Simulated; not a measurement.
# Fe2B (I4/mcm): further runs, part 2 of 2

## (5) Single point, PBEsol, collinear spin, ferrimagnetic start

input.yaml reads:

```yaml
crystal:
  lattice:
    - [-2.5495, 2.5495, 2.12]
    - [2.5495, -2.5495, 2.12]
    - [2.5495, 2.5495, -2.12]
  atoms:
    - { symbol: Fe, position: [0.667, 0.833, 0.5], spin: 3.0 }
    - { symbol: Fe, position: [0.833, 0.333, 0.166], spin: -1.5 }
    - { symbol: Fe, position: [0.333, 0.167, 0.5], spin: 3.0 }
    - { symbol: Fe, position: [0.167, 0.667, 0.834], spin: -1.5 }
    - { symbol: B, position: [0.25, 0.25, 0.0] }
    - { symbol: B, position: [0.75, 0.75, 0.0] }
hamiltonian:
  xc: pbesol
  pseudopotentials: { kind: paw }
magnetization:
  spin_polarized: true
kpoints:
  mp_grid: { grid: [8, 8, 8] }
scf:
  occupations: { method: fermi_dirac, width: 0.05 }
output:
  forces: true
  stress: true
  eigenvalues: true
```

Potentials or basis: built-in PAW.

On the command line:

```bash
> dft run input.yaml --threads 2 --pin off --max-ram 5632MiB --backend cpu --events-out ev --progress --plain --runs-dir out
```

Output:

```text
Warning: RAYON_NUM_THREADS=2 ignored (pool sized by the plan → 2); use --threads N
Engine: dft, x86_64-unknown-linux-gnu
Pseudopotentials: kind: paw
Pseudopotential: Fe, paw, valence charge 16, recommended cutoff 420 eV (normal), Fe.paw
Pseudopotential: B, paw, valence charge 3, recommended cutoff 420 eV (normal), B.paw
Functional definition: PBEsol
  exchange = pbesol_x
  correlation = pbesol_c
Crystal: 6 atoms, lattice volume = 55.120 Å³
Basis set: ecut = 420 eV, 1039 PW (Γ), exchange–correlation on 60×60×60 points (8 copies of the dense FFT grid, shifted against one another)
Bands: 48, of which v1, the nominal top of the filled ones, is band 35 counted from 1 (34 counted from 0)
Symmetry: 8 space group operations
Space group: Fmmm (ITA 69), of the structure as read, at distance tolerance 3.8e-5 Å
Magnetic group: BNS 69.521 (UNI 619), of the structure as read, at distance tolerance 3.8e-5 Å
k-points: 95 of 512
Non-local potential: Fe, projectors of the file, l = 0: 3, l = 1: 2, l = 2: 3, l = 3: 1
Non-local potential: B, projectors of the file, l = 0: 2, l = 1: 2, l = 2: 1
PAW form: soft (Blöchl's): semilocal exchange-correlation on the pseudo side does not see the compensation charge
PAW frozen core: Fe, regenerated for the run's functional, and the local potential with it (the file was generated under x = pbe(κ = 0.804, μ = 0.2195149727645171), c = pbe(β = 0.06672455060314922))
PAW frozen core: B, regenerated for the run's functional, and the local potential with it (the file was generated under x = pbe(κ = 0.804, μ = 0.2195149727645171), c = pbe(β = 0.06672455060314922))
[... 31 lines left out ...]
Spin contamination: 0.1339 ħ² per cell (⟨S²⟩ above its minimum at these occupations)
Per-site moments (μB) at R_I (Å): [(1.8862024924737684, 0.8972989518271667), (1.88619973426596, 0.8972989518271667), (1.8862024924737681, 0.8972989518271667), (1.88619973426596, 0.8972989518271665), (-0.1160550202347328, 0.8745000000000002), (-0.11605502023473298, 0.8745000000000002)]
Free energy (F): -18102.872843 eV
Harris-Foulkes:  -18102.872843 eV  (|F-HF|=4.95e-9)
Internal energy: -18102.835846 eV  (E = F + TS)
E sigma→0 (E₀):  -18102.854345 eV
Entropy (-TS):   -0.036996 eV (-6.166 meV/atom)
Fermi energy:    18.209254 eV
--- Per-component energies (eV) ---
  E_band       = -817.983118
  E_kinetic    = 1503.529329
  E_local      = -8789.237392  (includes V_loc(G=0)·N_el)
  E_nonlocal   = 891.997102
  E_hartree    = 3723.120764
  E_xc         = -536.067146
  E_vxc        = -686.807732  (∫ρ·V_xc dr)
  E_paw        = -5483.924253  (= ΣΔE_a)
  E_vpaw       = -1183.707924  (= ΣTr[D̂ρ^β])
  E_aug_tail   = 0.003773  (compensation charges beyond the density's cutoff)
  E_ewald      = -9413.004252
  E_core_change = 0.746229  (= ΣΔE_core)
  E_smearing   = -0.036996  (= −TS)
  E_closure    = -0.000000  (closes the sum)
  Σ components = -18102.872843   (vs F -18102.872843, Δ=0.00e0)
--- Forces (eV/Å), atoms counted from 1 ---
  atom   1  Fe     0.01183250    -0.01183250     0.00000000
  atom   2  Fe     0.01182934     0.01182934     0.00000000
  atom   3  Fe    -0.01183250     0.01183250     0.00000000
  atom   4  Fe    -0.01182934    -0.01182934     0.00000000
  atom   5  B      0.00000000     0.00000000     0.00000000
  atom   6  B     -0.00000000     0.00000000     0.00000000
  max |Σ_I F_I| component: 1.73e-18 eV/Å
--- Stress (GPa, compression-positive) ---
      -15.185711       0.000007       0.000000
        0.000007     -15.185711       0.000000
        0.000000       0.000000     -12.605177
  P = ⅓ Tr σ = -14.3255 GPa (-143.255 kbar)
--- Band table (eV; the first three rows and the last of 190) ---
  k-point 0 ↑: bands = ["-69.7174", "-69.6758", "-69.6360", "-69.6360", "-35.9871", "-35.9871", "-35.9575", "-35.9575", "-35.9542", "-35.8986", "-35.8907", "-35.8415", "-35.7903", "-35.6971", "-35.6360", "-35.6359", "6.0509", "11.5870", "13.2221", "13.2424", "13.6105", "13.6105", "14.2083", "14.3867", "14.3867", "14.5617", "14.5617", "14.8802", "15.7640", "15.8875", "16.2454", "16.3966", "16.3966", "16.6367", "17.2133", "17.2133", "17.6445", "18.6294", "19.6918", "19.6918", "21.1725", "21.1725", "22.3674", "22.4724", "23.3231", "26.4710", "26.8768", "26.8768"]
  k-point 1 ↑: bands = ["-69.7151", "-69.6760", "-69.6381", "-69.6360", "-35.9900", "-35.9877", "-35.9629", "-35.9575", "-35.9486", "-35.8950", "-35.8885", "-35.8406", "-35.7832", "-35.6989", "-35.6446", "-35.6365", "6.2043", "11.6531", "12.7303", "12.8999", "13.8900", "13.9264", "14.2606", "14.3202", "14.3614", "14.4639", "14.6031", "14.8342", "15.8134", "15.9125", "16.2229", "16.2441", "16.3318", "16.7893", "17.2033", "17.2954", "17.6526", "18.5455", "19.0995", "19.7815", "20.9520", "21.0140", "22.5682", "22.8631", "24.0708", "25.9568", "27.0942", "27.5815"]
  k-point 2 ↑: bands = ["-69.7090", "-69.6763", "-69.6438", "-69.6360", "-35.9907", "-35.9853", "-35.9745", "-35.9575", "-35.9390", "-35.9050", "-35.8745", "-35.8337", "-35.7661", "-35.7043", "-35.6662", "-35.6380", "6.6338", "11.8364", "11.8955", "12.5043", "13.7552", "14.1899", "14.2090", "14.2994", "14.3992", "14.5153", "14.7120", "14.8041", "15.9262", "16.0263", "16.0583", "16.1622", "16.2391", "16.9562", "17.1558", "17.4360", "17.6683", "18.2802", "18.5025", "19.8343", "20.4750", "20.7924", "22.7876", "23.7124", "24.8801", "26.2608", "27.6548", "28.3476"]
  k-point 94 ↓: bands = ["-67.4210", "-67.4210", "-67.4044", "-67.4004", "-33.8903", "-33.8443", "-33.7875", "-33.7875", "-33.7161", "-33.6892", "-33.6875", "-33.5279", "-33.4949", "-33.4949", "-33.4713", "-33.4713", "8.6614", "11.3217", "11.8522", "11.8522", "13.6483", "14.8304", "14.8305", "15.0691", "15.9701", "16.6705", "16.9812", "16.9812", "17.0050", "17.0176", "17.7086", "18.1122", "18.3897", "18.3897", "19.0023", "19.5275", "19.5276", "19.5828", "19.8798", "19.8798", "19.9642", "21.3114", "25.2901", "25.2901", "27.0470", "28.7711", "29.6801", "29.6801"]
```

Run time: 17 s. Hardware: 2 threads of Intel Xeon 6975P-C (Granite Rapids), shared host; peak memory 0.74 GiB.

What came out:

```
Free energy            : -18102.8728 eV
Pressure               : -14.3 GPa
Largest force          : 0.017 eV/Å
Band gap on the k mesh : none (metal or under the smearing width)
Net moment             : 7.38 μB per cell
Absolute moment        : 8.20 μB per cell
Site moments           : Fe +1.89; B -0.12 μB
```

Forces on the atoms (eV/Å):
```
Fe   0.012 -0.012  0.000
Fe   0.012  0.012  0.000
Fe  -0.012  0.012  0.000
Fe  -0.012 -0.012  0.000
B    0.000  0.000  0.000
B    0.000  0.000  0.000
```

Levels at points of the mesh, in eV from the Fermi level:
Spin up:
```
              k point  band 35  band 36  band 37  band 38  band 39  band 40  band 41  band 42
   (0.00, 0.00, 0.00)    -1.00    -1.00    -0.56     0.42     1.48     1.48     2.96     2.96
  (0.00, 0.00, -0.50)    -1.12    -0.69    -0.53    -0.39     0.69     1.24     1.68     2.40
  (0.00, -0.50, 0.00)    -0.89    -0.89    -0.69    -0.69    -0.34    -0.34     2.03     2.03
 (-0.50, -0.50, 0.00)    -1.12    -0.69    -0.53    -0.39     0.69     1.24     1.68     2.40
(-0.50, -0.50, -0.50)    -1.26    -0.72    -0.72    -0.38    -0.32    -0.15    -0.15     1.59
```
Spin down:
```csv
k point,band 28,band 29,band 30,band 31,band 32,band 33,band 34,band 35
"(0.00, 0.00, 0.00)",-2.08,-0.70,-0.46,-0.18,0.17,0.17,0.49,0.87
"(0.00, 0.00, -0.50)",-1.74,-0.53,-0.49,-0.42,0.01,0.12,0.35,1.02
"(0.00, -0.50, 0.00)",-1.83,-1.40,-1.40,0.08,0.08,0.83,0.83,1.01
"(-0.50, -0.50, 0.00)",-1.74,-0.53,-0.49,-0.42,0.01,0.12,0.35,1.02
"(-0.50, -0.50, -0.50)",-1.23,-1.20,-1.19,-0.50,-0.10,0.18,0.18,0.79
```

Caveat: the PAW data sets come from PBE, with cores solved anew for the run's functional, which leaves a small shift of forces and pressure; the starting moments weren't kept.

## (6) Single point, PBEsol, collinear spin, random start

input.yaml reads:

```yaml
crystal:
  lattice:
    - [-2.5495, 2.5495, 2.12]
    - [2.5495, -2.5495, 2.12]
    - [2.5495, 2.5495, -2.12]
  atoms:
    - { symbol: Fe, position: [0.667, 0.833, 0.5], spin: 2.89 }
    - { symbol: Fe, position: [0.833, 0.333, 0.166], spin: -2.57 }
    - { symbol: Fe, position: [0.333, 0.167, 0.5], spin: -1.26 }
    - { symbol: Fe, position: [0.167, 0.667, 0.834], spin: 0.07 }
    - { symbol: B, position: [0.25, 0.25, 0.0] }
    - { symbol: B, position: [0.75, 0.75, 0.0] }
hamiltonian:
  xc: pbesol
  pseudopotentials: { kind: paw }
magnetization:
  spin_polarized: true
kpoints:
  mp_grid: { grid: [8, 8, 8] }
scf:
  occupations: { method: fermi_dirac, width: 0.05 }
output:
  forces: true
  stress: true
  eigenvalues: true
```

Potentials or basis: built-in PAW.

On the command line:

```bash
> dft run input.yaml --threads 2 --pin off --max-ram 5632MiB --backend cpu --events-out ev --progress --plain --runs-dir out
```

Output:

```text
Warning: RAYON_NUM_THREADS=2 ignored (pool sized by the plan → 2); use --threads N
[... 7 set-up lines as earlier in the session ...]
Crystal: 6 atoms, lattice volume = 55.120 Å³
Basis set: ecut = 420 eV, 1039 PW (Γ), exchange–correlation on 60×60×60 points (8 copies of the dense FFT grid, shifted against one another)
Bands: 47, of which v1, the nominal top of the filled ones, is band 35 counted from 1 (34 counted from 0)
Symmetry: 2 space group operations
Space group: Cm (ITA 8), of the structure as read, at distance tolerance 3.8e-5 Å
Magnetic group: BNS 8.32 (UNI 39), of the structure as read, at distance tolerance 3.8e-5 Å
k-points: 150 of 512 (time reversal used)
[... 7 set-up lines as earlier in the session ...]
Initial density: superposition of atomic densities (chi_scale 0.1, normalization cell)
Starting moments: Σ|m| = 6.79 μB on 4 of 6 sites
[... 2 set-up lines as earlier in the session ...]
[... 34 lines left out ...]
Internal energy: -18102.835846 eV  (E = F + TS)
E sigma→0 (E₀):  -18102.854345 eV
Entropy (-TS):   -0.036996 eV (-6.166 meV/atom)
Fermi energy:    18.209256 eV
--- Per-component energies (eV) ---
  E_band       = -817.982912
  E_kinetic    = 1503.529355
  E_local      = -8789.236311  (includes V_loc(G=0)·N_el)
  E_nonlocal   = 891.996835
  E_hartree    = 3723.119865
  E_xc         = -536.067190
  E_vxc        = -686.807790  (∫ρ·V_xc dr)
  E_paw        = -5483.924149  (= ΣΔE_a)
  E_vpaw       = -1183.708023  (= ΣTr[D̂ρ^β])
  E_aug_tail   = 0.003773  (compensation charges beyond the density's cutoff)
  E_ewald      = -9413.004252
  E_core_change = 0.746229  (= ΣΔE_core)
  E_smearing   = -0.036996  (= −TS)
  E_closure    = 0.000000  (closes the sum)
  Σ components = -18102.872843   (vs F -18102.872843, Δ=0.00e0)
--- Forces (eV/Å), atoms counted from 1 ---
  atom   1  Fe     0.01182535    -0.01182572     0.00000000
  atom   2  Fe     0.01183042     0.01183307     0.00000000
  atom   3  Fe    -0.01183020     0.01182970     0.00000000
  atom   4  Fe    -0.01183571    -0.01183287     0.00000000
  atom   5  B      0.00000785     0.00000020    -0.00000001
  atom   6  B      0.00000785     0.00000020     0.00000001
  max |Σ_I F_I| component: 5.55e-6 eV/Å
--- Stress (GPa, compression-positive) ---
      -15.185780      -0.000010       0.000000
       -0.000010     -15.185780       0.000000
        0.000000       0.000000     -12.605242
  P = ⅓ Tr σ = -14.3256 GPa (-143.256 kbar)
--- Band table (eV; the first three rows and the last of 300) ---
  k-point 0 ↑: bands = ["-67.4666", "-67.4216", "-67.3793", "-67.3793", "-33.8330", "-33.8329", "-33.7981", "-33.7473", "-33.7473", "-33.7277", "-33.6944", "-33.6312", "-33.5661", "-33.4630", "-33.4087", "-33.4087", "6.0831", "12.3129", "13.4299", "14.0276", "14.2220", "14.2220", "15.5034", "15.5354", "15.5354", "15.7007", "15.7007", "16.1254", "17.5086", "17.7536", "18.0262", "18.3785", "18.3785", "18.6975", "19.0801", "19.0801", "19.7302", "20.5688", "21.1783", "21.1783", "22.2392", "22.2392", "23.4549", "23.5698", "24.2451", "26.9571", "27.6836"]
  k-point 1 ↑: bands = ["-67.4642", "-67.4218", "-67.3815", "-67.3793", "-33.8351", "-33.8338", "-33.7918", "-33.7533", "-33.7473", "-33.7324", "-33.6839", "-33.6313", "-33.5581", "-33.4650", "-33.4178", "-33.4093", "6.2348", "12.3678", "13.1911", "13.2579", "14.4134", "14.6939", "15.4552", "15.4912", "15.6438", "15.6775", "15.7286", "16.0914", "17.5606", "17.7403", "18.0028", "18.1741", "18.2938", "18.8730", "19.0932", "19.2147", "19.7450", "20.4492", "20.7123", "21.2518", "22.0482", "22.1805", "23.5894", "23.8517", "24.9320", "26.6425", "27.8828"]
  k-point 2 ↑: bands = ["-67.4577", "-67.4222", "-67.3877", "-67.3793", "-33.8355", "-33.8314", "-33.7812", "-33.7663", "-33.7473", "-33.7433", "-33.6679", "-33.6258", "-33.5391", "-33.4710", "-33.4405", "-33.4108", "6.6587", "12.1978", "12.5141", "12.8215", "14.6826", "14.8333", "15.2404", "15.5357", "15.7124", "15.8248", "15.8548", "16.0056", "17.6930", "17.8784", "17.9215", "17.9467", "18.0709", "19.0720", "19.0892", "19.4353", "19.7765", "20.0603", "20.3095", "21.2568", "21.6377", "22.0886", "23.7379", "24.5443", "25.6968", "27.0187", "28.4294"]
  k-point 149 ↓: bands = ["-69.6750", "-69.6750", "-69.6594", "-69.6557", "-36.0446", "-36.0371", "-35.9457", "-35.9457", "-35.9055", "-35.8904", "-35.8802", "-35.7471", "-35.7260", "-35.7260", "-35.6942", "-35.6942", "8.6797", "10.9550", "11.5404", "11.5404", "13.4750", "13.6576", "13.6576", "14.4805", "14.6138", "15.3048", "15.3526", "15.4530", "15.4530", "15.6408", "15.8333", "16.1507", "16.5870", "16.5870", "16.9509", "17.4901", "17.4901", "17.8341", "17.8889", "18.0577", "18.0577", "19.7991", "24.5856", "24.5856", "26.8666", "27.9634", "29.2072"]
```

Wall time 56 s (2 threads of Intel Xeon 6975P-C (Granite Rapids), shared host); peak memory 0.86 GiB.

What came out:

```
Free energy            : -18102.8728 eV
Pressure               : -14.3 GPa
Largest force          : 0.017 eV/Å
Band gap on the k mesh : none (metal or under the smearing width)
Net moment             : -7.38 μB per cell
Absolute moment        : 8.20 μB per cell
Site moments           : Fe -1.89; B +0.12 μB
```

Forces in eV/Å, atoms in the order of the input:
```
Fe   0.012 -0.012  0.000
Fe   0.012  0.012  0.000
Fe  -0.012  0.012  0.000
Fe  -0.012 -0.012  0.000
B    0.000  0.000  0.000
B    0.000  0.000  0.000
```

Levels at points of the mesh, in eV from the Fermi level:
Spin up:
```csv
k point,band 29,band 30,band 31,band 32,band 33,band 34
"(0.00, 0.00, 0.00)",-0.70,-0.46,-0.18,0.17,0.17,0.49
"(0.00, 0.00, -0.50)",-0.53,-0.49,-0.42,0.01,0.12,0.35
"(0.00, -0.50, 0.00)",-1.40,-1.40,0.08,0.08,0.83,0.83
"(0.00, -0.50, -0.50)",-1.40,-1.40,0.08,0.08,0.83,0.83
"(-0.50, -0.50, 0.00)",-0.53,-0.49,-0.42,0.01,0.12,0.35
"(-0.50, -0.50, -0.50)",-1.20,-1.19,-0.50,-0.10,0.18,0.18
```
Spin down:
| k point | band 35 | band 36 | band 37 | band 38 | band 39 | band 40 | band 41 | band 42 | band 43 | band 44 |
| --- | --- | --- | --- | --- | --- | --- | --- | --- | --- | --- |
| (0.00, 0.00, 0.00) | -1.00 | -1.00 | -0.56 | 0.42 | 1.48 | 1.48 | 2.96 | 2.96 | 4.16 | 4.26 |
| (0.00, 0.00, -0.50) | -1.12 | -0.69 | -0.53 | -0.39 | 0.69 | 1.24 | 1.68 | 2.40 | 5.00 | 6.62 |
| (0.00, -0.50, 0.00) | -0.89 | -0.89 | -0.69 | -0.69 | -0.34 | -0.34 | 2.03 | 2.03 | 6.06 | 6.06 |
| (0.00, -0.50, -0.50) | -0.89 | -0.89 | -0.69 | -0.69 | -0.34 | -0.34 | 2.03 | 2.03 | 6.06 | 6.06 |
| (-0.50, -0.50, 0.00) | -1.12 | -0.69 | -0.53 | -0.39 | 0.69 | 1.24 | 1.68 | 2.40 | 5.00 | 6.62 |
| (-0.50, -0.50, -0.50) | -1.26 | -0.72 | -0.72 | -0.38 | -0.32 | -0.15 | -0.15 | 1.59 | 6.38 | 6.38 |

Caveat: the PAW data sets come from PBE, with cores solved anew for the run's functional, which leaves a small shift of forces and pressure; the starting moments weren't kept.

## (7) The runs side by side

```tsv
spin	gap on the mesh (eV)	pressure (GPa)	moment (μB)	largest force (eV/Å)
off	none	-27.4	-	0.23
collinear, ferromagnetic start	none	-14.3	7.38	0.02
collinear, ferrimagnetic start	none	-14.3	7.38	0.02
collinear, random start	none	-14.3	7.38	0.02
```

Alike in all rows: task single point; level PBEsol; potentials or basis built-in PAW; cell as given; k mesh 8 × 8 × 8; cutoff (eV) 420; smearing fermi-dirac 0.05 eV.

Every run on the cell as given and a fine mesh finds a metal.

Caveats: the PAW data sets come from PBE, with cores solved anew for the run's functional, which leaves a small shift of forces and pressure; the starting moments weren't kept (some runs).

Total energies depend on the potentials used, so only differences within one code and one set of settings carry meaning.
